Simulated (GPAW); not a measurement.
# GeSe (Pnma) in GPAW: notebook

The runs below take GeSe through single point, with PBE.

All numbers are computed with GPAW 26.7.0; they aren't measurements. Logs are shortened: lines on timing, memory, paths and dates and some standing lists are left out, and cuts for length are marked. The log counts tension as positive stress, the text compression.

### Step 1. The structure

Symmetry: Pnma, No. 62, orthorhombic system. Conventional cell: a = 10.790 Å, b = 3.820 Å, c = 4.380 Å, α = 90.00°, β = 90.00°, γ = 90.00°. Around Se (site symmetry m) lie 3 Ge at 2.54 to 2.58 Å. Ge (site symmetry m) is surrounded by 3 Se at 2.54 to 2.58 Å.

### Step 2. Single point, PBE

Input file run.py:

```python
from ase.dft.bandgap import bandgap
from ase.io import read, write
from ase.units import GPa
from gpaw import GPAW, PW

atoms = read('GeSe.xyz')

calc = GPAW(mode=PW(600),
            xc='PBE',
            kpts={'size': (3, 7, 6), 'gamma': True},
            occupations={'name': 'methfessel-paxton', 'order': 0, 'width': 0.013000000000000001},
            nbands=37,
            convergence={'density': 1e-05, 'energy': 1e-05},
            maxiter=150,
            txt='gpaw.txt')
atoms.calc = calc
energy = atoms.get_potential_energy()
forces = atoms.get_forces()
stress = atoms.get_stress()
calc.write('gs.gpw')
write('result.traj', atoms)
print(f'Energy: {energy:.6f} eV')
print('Forces (eV/A):')
print(forces.round(4))
print('Stress (GPa):', (stress / GPa).round(3))
print('Fermi level:', round(calc.get_fermi_level(), 4), 'eV')
print(f'Gap: {bandgap(calc)[0]:.4f} eV, direct: {bandgap(calc, direct=True)[0]:.4f} eV')
```

Input file GeSe.xyz:

```xyz
8
Lattice="10.7900000000 0.0000000000 0.0000000000 0.0000000000 3.8200000000 0.0000000000 0.0000000000 0.0000000000 4.3800000000" Properties=species:S:1:pos:R:3 pbc="T T T"
Se     1.5969200000      0.9550000000      2.2031400000
Se     6.9919200000      0.9550000000      4.3668600000
Se     3.7980800000      2.8650000000      0.0131400000
Se     9.1930800000      2.8650000000      2.1768600000
Ge     9.4844100000      0.9550000000      0.4642800000
Ge     4.0894100000      0.9550000000      1.7257200000
Ge     6.7005900000      2.8650000000      2.6542800000
Ge     1.3055900000      2.8650000000      3.9157200000
```

Potentials or basis: GPAW PAW data sets (gpaw-data 1.2.1), pw.

On the command line:

```sh
OMP_NUM_THREADS=1 python run.py
```

gpaw.txt:

```text
__  _  _
 | _ |_)|_||  |
 |__||  | ||/\| - 26.7.0

Input parameters:
  mode=PW(ecut=600.0),
  convergence={'density': 1e-05, 'energy': 1e-05},
  kpts=MonkhorstPack(size=(3, 7, 6), gamma=True),
  maxiter=150,
  nbands=37,
  occupations=Occupations(name='methfessel-paxton', order=0, width=0.013000000000000001),
  xc=XC(name='PBE')

Diagonalizing LCAO Hamiltonian
Converting LCAO to pw mode
   .--------------------------.
  /|  Ge                      |
 * |               Se         |
 | |                      Se  |
 | | Se                       |
 | .--------Ge----------------.
 |/                      Ge  /
 *--------------------------*

Atoms  # Å, Bohr magnetons
|   | symbol |        x |        y |        z |    initial magnetic moments |
|---|--------|----------|----------|----------|-----------------------------|
| 0 |     Se | 1.596920 | 0.955000 | 2.203140 | ( 0.0000,  0.0000,  0.0000) |
| 1 |     Se | 6.991920 | 0.955000 | 4.366860 | ( 0.0000,  0.0000,  0.0000) |
| 2 |     Se | 3.798080 | 2.865000 | 0.013140 | ( 0.0000,  0.0000,  0.0000) |
| 3 |     Se | 9.193080 | 2.865000 | 2.176860 | ( 0.0000,  0.0000,  0.0000) |
| 4 |     Ge | 9.484410 | 0.955000 | 0.464280 | ( 0.0000,  0.0000,  0.0000) |
| 5 |     Ge | 4.089410 | 0.955000 | 1.725720 | ( 0.0000,  0.0000,  0.0000) |
| 6 |     Ge | 6.700590 | 2.865000 | 2.654280 | ( 0.0000,  0.0000,  0.0000) |
| 7 |     Ge | 1.305590 | 2.865000 | 3.915720 | ( 0.0000,  0.0000,  0.0000) |

Unit cell  # Å
| periodic |         x |        y |        z |   lengths |    angles |
|----------|-----------|----------|----------|-----------|-----------|
|      yes | 10.790000 | 0.000000 | 0.000000 | 10.790000 | 90.000000 |
|      yes |  0.000000 | 3.820000 | 0.000000 |  3.820000 | 90.000000 |
|      yes |  0.000000 | 0.000000 | 4.380000 |  4.380000 | 90.000000 |

Number of symmetries: 2
Symmetry operations  # r_c * U_cc + t_c -> r_c
|   | kind |            matrix            |
|---|------|------------------------------|
| 0 |  E   |  1, 0, 0,  0, 1, 0,  0, 0, 1 |
| 1 |  i   | -1, 0, 0,  0,-1, 0,  0, 0,-1 |

BZ-sampling:
  Number of BZ points: 126
  Number of IBZ points: 64

  Monkhorst-Pack size: [3, 7, 6]
  Monkhorst-Pack shift: [0.0, 0.0, 0.08333333333333333]

K-points  # in reciprocal-cell coordinates
|     |                                coordinates |     weight |
|-----|--------------------------------------------|------------|
|   0 | (  0.00000000,   0.00000000,   0.00000000) | 0.00793651 |
|   1 | (  0.00000000,   0.00000000,   0.16666667) | 0.01587302 |
|   2 | (  0.00000000,   0.00000000,   0.33333333) | 0.01587302 |
|   3 | (  0.00000000,   0.00000000,   0.50000000) | 0.00793651 |
|   4 | (  0.00000000,   0.14285714,  -0.33333333) | 0.01587302 |
|   5 | (  0.00000000,   0.14285714,  -0.16666667) | 0.01587302 |
|   6 | (  0.00000000,   0.14285714,   0.00000000) | 0.01587302 |
|   7 | (  0.00000000,   0.14285714,   0.16666667) | 0.01587302 |
|   8 | (  0.00000000,   0.14285714,   0.33333333) | 0.01587302 |
|   9 | (  0.00000000,   0.14285714,   0.50000000) | 0.01587302 |
| ... |                                            |            |
|  63 | (  0.33333333,   0.42857143,   0.50000000) | 0.01587302 |

Plane wave coefficients: 6065
Cutoff: 600.0 eV

Spin-components: 1 (collinear spins)
Bands:           37
Projectors:      40
Spin-degeneracy: 2
Datatype:        complex128

Parallelization:
  kpt:    1
  domain: 1
  band:   1

Density:
  Valence electrons: 40.0
  Components: 1
  Grid points: [63 24 25]
  Charge: 0.0  # |e|

Potential:
  Grid points: [63 24 25]

species:
  Se:
    name:    Selenium
    Z:       34.0
    valence: 6
    core:    28
    charge:  0.0  # [|e|]
    compensation charges:
      type: gauss
      rc: 0.27  # [Å]
      lmax: 2
    cutoffs:
      filter: 1.77  # [Å]
      core: 2.67  # [Å]
    projectors
    | kind |    occ | energy [eV] | rcut [Å] |
    |------|--------|-------------|----------|
    |   4s |  2.000 |     -17.277 |    0.847 |
    |   4p |  4.000 |      -6.512 |    1.005 |
    |    s |        |       9.935 |    0.847 |
    |    p |        |      20.699 |    1.005 |
    |    d |        |       0.000 |    0.847 |

    Using partial waves for Se as LCAO basis

  Ge:
    name:    Germanium
    Z:       32.0
    valence: 4
    core:    28
    charge:  0.0  # [|e|]
    compensation charges:
      type: gauss
      rc: 0.32  # [Å]
      lmax: 2
    cutoffs:
      filter: 1.77  # [Å]
      core: 3.42  # [Å]
    projectors
    | kind |    occ | energy [eV] | rcut [Å] |
    |------|--------|-------------|----------|
    |   4s |  2.000 |     -11.726 |    1.005 |
    |   4p |  2.000 |      -3.896 |    1.005 |
    |    s |        |      15.485 |    1.005 |
    |    p |        |      23.315 |    1.005 |
    |    d |        |       0.000 |    1.005 |

    Using partial waves for Ge as LCAO basis

Reference energy: -492804.679932  # eV

eigensolver:
  PPCG
  Converge bands: occupied
  niter=2

density mixing:
  MSR1-Mixer
  Pratt-step length: 0.05
  Maximum mixing coefficient: 0.75
  Old densities: 10
  SVD Regularization: 0.005
  Good broyden scale: 1.0
  Trust region scale: 1.0
  Backstep threshold: 4.0
  History deletion threshold: 6.0
  Fourier metric: weight=20.0, sigma=0.015

occupation numbers:
  Methfessel-Paxton:
    width: 0.0130  # eV
    order: 0

poisson solver:
  ecut: 4800.0  # eV

xc functional:
  name: PBE with 2 nearest neighbor stencil

convergence criteria:
- Maximum integral of absolute [dens]ity change: 1e-05 electrons / valence electron
- Maximum [total energy] change in last 3 cyles: 1e-05 eV / valence electron
- Maximum integral of absolute [eigenst]ate change: 4e-08 eV^2 / valence electron
maximum number of iterations: 150

SCF iterations
|iter     | |      energy | eigst |  dens |
|---------|-|-------------|-------|-------|
|iter:   1| |  -33.935975 | +0.04 |       |
|iter:   2| |  -33.981583 | -2.12 | -1.11 |
|iter:   3| |  -33.783802 | -2.48 | -1.15 |
|iter:   4| |  -33.758271 | -2.93 | -1.61 |
|iter:   5| |  -33.755388 | -3.78 | -2.09 |
|iter:   6| |  -33.752592 | -4.48 | -2.41 |
|iter:   7| |  -33.751991 | -5.21 | -2.66 |
|iter:   8| |  -33.752001 | -6.46 | -3.32 |
|iter:   9| |  -33.752002c| -7.68c| -3.87 |
|iter:  10| |  -33.752002c| -7.79c| -4.50 |
|iter:  11| |  -33.752002c| -8.66c| -5.27c|

Converged in 11 steps
Energy contributions relative to reference atoms: (reference = -492804.679932)

Energy contributions:
  Kinetic:          65.648486
  Coulomb:         -63.701869
  Zero:             -0.070229
  External:          0.000000
  Xc:              -35.628390
  Entropy:          -0.000000
  Spinorbit:         0.000000
  ----------------------------
  Free energy:     -33.752002
  Extrapolated:    -33.752002

dipole moment: (0.001499, 0.000531, 0.000608)  # |e|*Ang

Fermi level: 6.658
Eigenvalues  # (at kpt = [0.000, 0.000, 0.000])
| band index |      eig [eV] | occ [0-2] |
|------------|---------------|-----------|
|          0 |        -8.520 |     2.000 |
|        ... |               |           |
|         12 |         2.698 |     2.000 |
|         13 |         3.158 |     2.000 |
|         14 |         4.066 |     2.000 |
|         15 |         4.249 |     2.000 |
|         16 |         4.780 |     2.000 |
|         17 |         5.029 |     2.000 |
[... 8 lines left out ...]
|         26 |         9.608 |     0.000 |
|         27 |        10.395 |     0.000 |
|        ... |               |           |
|         36 |        13.868 |     0.000 |

Gap: 0.627 eV
Transition (v -> c):
  (s=0, k=2, n=19, [0.00, 0.00, 0.33]) -> (s=0, k=0, n=20, [0.00, 0.00, 0.00])
Direct/indirect transitions are different
Direct gap: 0.723 eV
Transition at: (s=0, k=0, n=19, [0.00, 0.00, 0.00])

Forces  # eV/Ang
|        x |        y |        z |
|----------|----------|----------|
| -0.26247 | -0.00000 | -0.04134 |  # Se   0
| -0.26246 |  0.00000 |  0.04135 |  # Se   1
|  0.26246 | -0.00000 | -0.04135 |  # Se   2
|  0.26247 |  0.00000 |  0.04134 |  # Se   3
|  0.21813 | -0.00000 | -0.04180 |  # Ge   4
|  0.21813 |  0.00000 |  0.04181 |  # Ge   5
| -0.21813 | -0.00000 | -0.04181 |  # Ge   6
| -0.21813 |  0.00000 |  0.04180 |  # Ge   7

Stress tensor  # eV/Ang^3
|         x |         y |         z |
|-----------|-----------|-----------|
| -0.023727 | -0.000000 |  0.000000 |
| -0.000000 | -0.019322 |  0.000000 |
|  0.000000 |  0.000000 | -0.015624 |

# Writing to gs.gpw (mode='')
```

stdout:

```text
Energy: -33.752002 eV
Forces (eV/A):
[[-0.2625 -0.     -0.0413]
 [-0.2625  0.      0.0414]
 [ 0.2625 -0.     -0.0414]
 [ 0.2625  0.      0.0413]
 [ 0.2181 -0.     -0.0418]
 [ 0.2181  0.      0.0418]
 [-0.2181 -0.     -0.0418]
 [-0.2181  0.      0.0418]]
Stress (GPa): [-3.801 -3.096 -2.503  0.     0.    -0.   ]
Fermi level: 6.6577 eV
Gap: 0.6269 eV, direct: 0.7226 eV
```

Wall time 4.9 min (1 thread of Arm Neoverse V1, shared host); peak memory 0.53 GiB.

Results:

```yaml
Free_energy: -33.7520 eV
Pressure: 3.1 GPa
Largest_force: 0.266 eV/Å
Band_gap_on_the_k_mesh: 0.63 eV, indirect (least direct gap 0.72 eV)
```

Forces in eV/Å, atoms in the order of the input:
```
Se  -0.262  0.000 -0.041
Se  -0.262  0.000  0.041
Se   0.262  0.000 -0.041
Se   0.262  0.000  0.041
Ge   0.218  0.000 -0.042
Ge   0.218  0.000  0.042
Ge  -0.218  0.000 -0.042
Ge  -0.218  0.000  0.042
```

Levels at points of the mesh, in eV from the valence-band top:
```tsv
k point	band 16	band 17	band 18	band 19	band 20	band 21	band 22	band 23	band 24	band 25
(0.00, 0.00, 0.00)	-1.89	-1.36	-1.11	-0.83	-0.10	0.63	2.63	2.72	2.74	3.04
(0.00, 0.00, 0.50)	-1.43	-1.02	-1.02	-0.40	-0.40	1.33	1.33	2.09	2.09	2.09
```

Caveat: an odd mesh through Γ misses points on the zone boundary, where band edges often lie.

### Step 3. Single point, PBE

Edit run.py of step 2 so:

```diff
@@ -5,3 +5,3 @@
 
-atoms = read('GeSe.xyz')
+atoms = read('POSCAR')
 
@@ -10,3 +10,3 @@
             kpts={'size': (3, 7, 6), 'gamma': True},
-            occupations={'name': 'methfessel-paxton', 'order': 0, 'width': 0.013000000000000001},
+            occupations={'name': 'methfessel-paxton', 'order': 0, 'width': 0.015},
             nbands=37,
```

Input file POSCAR:

```
GeSe
1.0
   10.7900000000      0.0000000000      0.0000000000
    0.0000000000      3.8200000000      0.0000000000
    0.0000000000      0.0000000000      4.3800000000
Se Ge
4 4
Direct
    0.1480000000      0.2500000000      0.5030000000
    0.6480000000      0.2500000000      0.9970000000
    0.3520000000      0.7500000000      0.0030000000
    0.8520000000      0.7500000000      0.4970000000
    0.8790000000      0.2500000000      0.1060000000
    0.3790000000      0.2500000000      0.3940000000
    0.6210000000      0.7500000000      0.6060000000
    0.1210000000      0.7500000000      0.8940000000
```

Potentials or basis: GPAW PAW data sets (gpaw-data 1.2.1), pw.

On the command line:

```sh
OMP_NUM_THREADS=1 python run.py
```

Run time: 4.9 min. Hardware: 1 thread of Arm Neoverse V1, shared host; peak memory 0.53 GiB.

It converged, with:

```yaml
Free_energy: -33.7520 eV
Pressure: 3.1 GPa
Largest_force: 0.266 eV/Å
Band_gap_on_the_k_mesh: 0.63 eV, indirect (least direct gap 0.72 eV)
```

Forces on the atoms (eV/Å):
```
Se  -0.262  0.000 -0.041
Se  -0.262  0.000  0.041
Se   0.262  0.000 -0.041
Se   0.262  0.000  0.041
Ge   0.218  0.000 -0.042
Ge   0.218  0.000  0.042
Ge  -0.218  0.000 -0.042
Ge  -0.218  0.000  0.042
```

Stress tensor (GPa, compression positive):
```
3.80 0.00 0.00
0.00 3.10 0.00
0.00 0.00 2.50
```

Levels at points of the mesh, in eV from the valence-band top:
| k point | band 16 | band 17 | band 18 | band 19 | band 20 | band 21 | band 22 | band 23 | band 24 | band 25 |
| --- | --- | --- | --- | --- | --- | --- | --- | --- | --- | --- |
| (0.00, 0.00, 0.00) | -1.89 | -1.36 | -1.11 | -0.83 | -0.10 | 0.63 | 2.63 | 2.72 | 2.74 | 3.04 |
| (0.00, 0.00, 0.50) | -1.43 | -1.02 | -1.02 | -0.40 | -0.40 | 1.33 | 1.33 | 2.09 | 2.09 | 2.09 |

Caveat: an odd mesh through Γ misses points on the zone boundary, where band edges often lie.
